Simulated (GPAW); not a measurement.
Input of a GPAW 26.7.0 run:

Contents of run.py:

```python
from ase.filters import FrechetCellFilter
from ase.io import read, write
from ase.optimize import FIRE
from ase.units import GPa
from gpaw import GPAW, PW, setup_paths

setup_paths.insert(0, '.')

atoms = read('Tl.xyz')

calc = GPAW(mode=PW(600),
            xc='GGA_X_PBEINT+GGA_C_PBEINT',
            kpts={'size': (9, 9, 8), 'gamma': True},
            occupations={'name': 'fermi-dirac', 'width': 0.05},
            nbands=14,
            convergence={'density': 1e-05, 'energy': 1e-05},
            maxiter=150,
            txt='gpaw.txt')
atoms.calc = calc
opt = FIRE(FrechetCellFilter(atoms, scalar_pressure=2 * GPa), trajectory='relax.traj', logfile='-')
done = opt.run(fmax=0.02, steps=60)
calc.write('gs.gpw')
write('result.traj', atoms)
print('Converged:', done)
print('Cell:', atoms.cell.cellpar().round(4))
print('Volume:', round(atoms.get_volume(), 4))
print(atoms.get_scaled_positions().round(5))
```

Contents of Tl.xyz:

```xyz
1
Lattice="-1.7368119300 1.8914080900 1.5902441600 1.7969305500 -2.2687227400 2.0276774300 1.9039144800 2.4358252800 -1.9675588100" Properties=species:S:1:pos:R:3 pbc="T T T"
Tl     0.0000000000      0.0000000000      0.0000000000
```

Potentials or basis: PAW data sets generated in the run's folder for this functional, pw.

Command:

```bash
$ gpaw-setup -f GGA_X_PBEINT+GGA_C_PBEINT Tl
$ OMP_NUM_THREADS=1 python run.py
```

Q: Predict the relaxed volume.

A: 27.48 Å³/atom.

Q: What does it give for the band gap on the k mesh?

A: None (metal or under the smearing width).

Stress tensor (GPa, compression positive):
```
 2.05  0.01  0.02
 0.01  1.90 -0.03
 0.02 -0.03  2.04
```

Caveat: the real-space grid changes only in steps as the cell moves. Spin-orbit coupling is left out, which matters for the levels of Tl.

The PBEint cell relaxation behind this took 36 min (wall time) on one thread of Arm Neoverse V1. The host was shared with other jobs, which can slow a run.
